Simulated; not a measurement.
Relaxing YCu

All numbers below come from DFT PBE, scalar-relativistic, plane waves, PAW. (420 eV cutoff, 12×12×12 k-mesh, Gaussian smearing of 0.10 eV, no spin polarisation)

What was changed: relaxed at 2 GPa.

Input:

```yaml
crystal:
  lattice:
    - [3.4591987014, 0.0, 0.0]
    - [0.0, 3.4591987014, 0.0]
    - [0.0, 0.0, 3.4591987014]
  atoms:
    - { symbol: "Y", position: [0.0, 0.0, 0.0] }
    - { symbol: Cu, position: [0.5, 0.5, 0.5] }
basis:
  ecutwfc: 420
kpoints:
  mp_grid: { grid: [12, 12, 12] }
hamiltonian:
  xc: pbe
scf:
  occupations: { method: gaussian, width: 0.1 }
output:
  forces: true
  stress: true
  eigenvalues: true
relax:
  adjacent_minimum: "off"
  f_tol: 0.008
  max_steps: 50
  cell: { stress_tol: 0.08, p_target: 2.0 }
```

F is the free energy. Steps run on the plane waves of an earlier cell, but the last one, and at times one on the way, on a freshly chosen basis, so a repeated geometry can differ a little in energy. The relaxation lowers the enthalpy F + PV at the target pressure, so F itself can rise.

Steps:

```csv
step,F − F(1) (eV),largest force component (eV/Å),V (Å³/atom),P (GPa)
1,0.0000,0.000,20.696,1.40
2,0.0064,0.000,20.424,2.43
3,0.0033,0.000,20.536,2.00
4,0.0034,0.000,20.536,2.00
```

Relaxed structure:

```
CELL_PARAMETERS angstrom
3.45024 0.00000 0.00000
0.00000 3.45024 0.00000
0.00000 0.00000 3.45024
ATOMIC_POSITIONS crystal
Y 0.00000 0.00000 0.00000
Cu 0.50000 0.50000 0.50000
```

The structure is cubic, space group Pm-3m (No. 221). The conventional cell has a = 3.450 Å, b = 3.450 Å, c = 3.450 Å, α = 90.00°, β = 90.00°, γ = 90.00°. Y (site symmetry m-3m) is surrounded by 8 Cu at 2.99 Å. Around Cu (site symmetry m-3m) lie 8 Y at 2.99 Å.

The run converged. The run took roughly 12 core-seconds.